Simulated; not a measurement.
# Density of states of ScPt

```cif
data_structure
_symmetry_space_group_name_H-M 'Pm-3m'
_symmetry_Int_Tables_number 221
_cell_length_a 3.2700
_cell_length_b 3.2700
_cell_length_c 3.2700
_cell_angle_alpha 90.000
_cell_angle_beta 90.000
_cell_angle_gamma 90.000
_cell_volume 34.97
loop_
_atom_site_label
_atom_site_type_symbol
_atom_site_symmetry_multiplicity
_atom_site_Wyckoff_symbol
_atom_site_fract_x
_atom_site_fract_y
_atom_site_fract_z
_atom_site_occupancy
Sc1 Sc 1 b 0.50000 0.50000 0.50000 1
Pt1 Pt 1 a 0.00000 0.00000 0.00000 1
```

The runs use the primitive cell with vectors (3.270, 0.000, 0.000), (0.000, 3.270, 0.000), (0.000, 0.000, 3.270) Å, to which the k mesh refers.

The cell is COD entry 1537628, as deposited and not checked against the literature; nothing was relaxed.

Spin polarisation is left out, and whether a magnetic state lies lower isn't shown here.

No spin–orbit coupling, which matters for the heavy atoms here.

All numbers below come from an electronic-structure code, DFT, PBE, all-electron LAPW, scalar-relativistic.

Numerical set-up: a Γ-centred 11×11×11 k mesh, Fermi–Dirac smearing of 0.08 eV, basis error target 0.25 meV/atom, no spin polarisation.

States per eV and cell, averaged over 0.4 eV, from -8.2 to 3.2 eV, with energies (bin centres) from the Fermi level; empty bins are left out. The partial columns, the largest 3 alone, are projections on Löwdin-orthogonalised atomic shells (those that the program's projection atoms carry: the occupied ones and, for some elements, an empty d or f shell; other empty shells have no column), summed over atoms of an element. Weights on diffuse s and p shells depend on that basis and aren't pure angular character.

```tsv
E (eV)	total	Pt 5d	Sc 3d	Pt 6s
-8.1	0.01	0.00	0.00	0.01
-7.7	0.10	0.00	0.00	0.04
-7.3	0.16	0.00	0.00	0.07
-6.9	0.23	0.01	0.00	0.10
-6.5	0.31	0.02	0.01	0.15
-6.1	0.45	0.06	0.03	0.21
-5.7	0.92	0.24	0.10	0.40
-5.3	1.60	0.72	0.29	0.44
-4.9	2.38	1.70	0.35	0.17
-4.5	3.64	2.95	0.42	0.07
-4.1	3.94	3.23	0.46	0.09
-3.7	4.41	3.72	0.50	0.10
-3.3	4.52	3.94	0.37	0.11
-2.9	3.43	2.84	0.32	0.11
-2.5	1.39	0.97	0.18	0.09
-2.1	1.01	0.58	0.19	0.08
-1.7	1.08	0.49	0.30	0.12
-1.3	0.41	0.17	0.10	0.07
-0.9	0.37	0.16	0.12	0.06
-0.5	1.24	0.40	0.51	0.11
-0.1	1.29	0.31	0.60	0.06
0.3	1.65	0.30	0.98	0.05
0.7	2.00	0.29	1.43	0.04
1.1	3.31	0.42	2.56	0.05
1.5	2.98	0.26	2.48	0.07
1.9	2.32	0.15	2.06	0.02
2.3	1.60	0.11	1.38	0.02
2.7	1.61	0.12	1.39	0.02
3.1	3.81	0.32	3.34	0.04
```

Problem. Which of the resolved shells contributes most within 0.3 eV of the Fermi level?

Solution. Sc 3d, with 50 % of all states there; Pt 5d follows with 22 %.

Problem. Where is the centre of the filled Pt 5d states between -14 eV and the top of the filled states?

Solution. -3.58 eV from the Fermi level.

Run time: the run behind this (2 atoms in its input) took 28 s of wall time on one thread (processor not recorded). The program was a development build.
